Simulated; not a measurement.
Method: DFT PBE, scalar-relativistic, plane waves, PAW. All cells share a 420 eV cutoff and Γ-centred k meshes spaced about 0.3 Å⁻¹ or finer (0.25 for metals, 2π included). No spin polarisation.

Relaxed structures of KBr, with energies over the first row. Coordination counts Br atoms around K (those within 1.25 times the shortest such distance or 1.15 times the sum of covalent radii; a plus sign parts nearer from farther groups).

| # | form | sites | V (Å³/atom) | coordination | ΔE (meV/atom) |
| --- | --- | --- | --- | --- | --- |
| 1 | rock salt type, Fm-3m | K 4a; Br 4b | 37.7 | K 6 | 0 |
| 2 | P6_3/mmc | K 4f; Br 2a, 2d | 37.8 | K 6 | 13 |
| 3 | P6_3/mmc | K 2d; Br 2c | 46.3 | K 5 | 41 |
| 4 | tungsten carbide type, P-6m2 | K 1a; Br 1d | 37.9 | K 6 | 49 |
| 5 | Cmcm | K 4c; Br 4c | 35.9 | K 5+2 | 54 |

A further structure, relaxed alike:

```xyz
4
Lattice="4.6347 0.0000 0.0000 -2.3174 4.0138 0.0000 0.0000 0.0000 8.1242" Properties=species:S:1:pos:R:3 pbc="T T T"
K     0.0000    0.0000    4.0621
K     0.0000    0.0000    0.0000
Br    2.3174    1.3379    6.0931
Br    0.0000    2.6759    2.0310
```

Question: Place it among the others.

Answer: It falls between rows 2 and 3, 25 meV/atom above row 1, with space group P6_3/mmc (No. 194) and 37.8 Å³/atom; it is of the nickel arsenide type. Counting Br atoms around K, this cell and row 1 both have K 6. K has 6 Br at 3.36 Å; Br is surrounded by 6 K at 3.36 Å.

With atoms moved at random, row 1, row 2 and the further cell came back. Row 3, row 4 and row 5 had no clear such test and can be saddle points. Row 1 has the structure into which a cell as deposited in COD relaxes.

Wall-clock times, where recorded: PBE cell relaxation (8 runs, 2 to 8 atoms), 2.3 to 20 s each on one thread; PBE phonon run, 57 s on 3 threads. They ran on Intel Xeon 6975P-C (Granite Rapids). Launch command of the longest: `dft run input.yaml --threads 3 --pin off --max-ram 7680MiB --backend cpu --events-out ev --progress --plain --runs-dir out`. The times give a sense of scale, and aren't a controlled comparison. The hosts were shared, and the program was a development build.
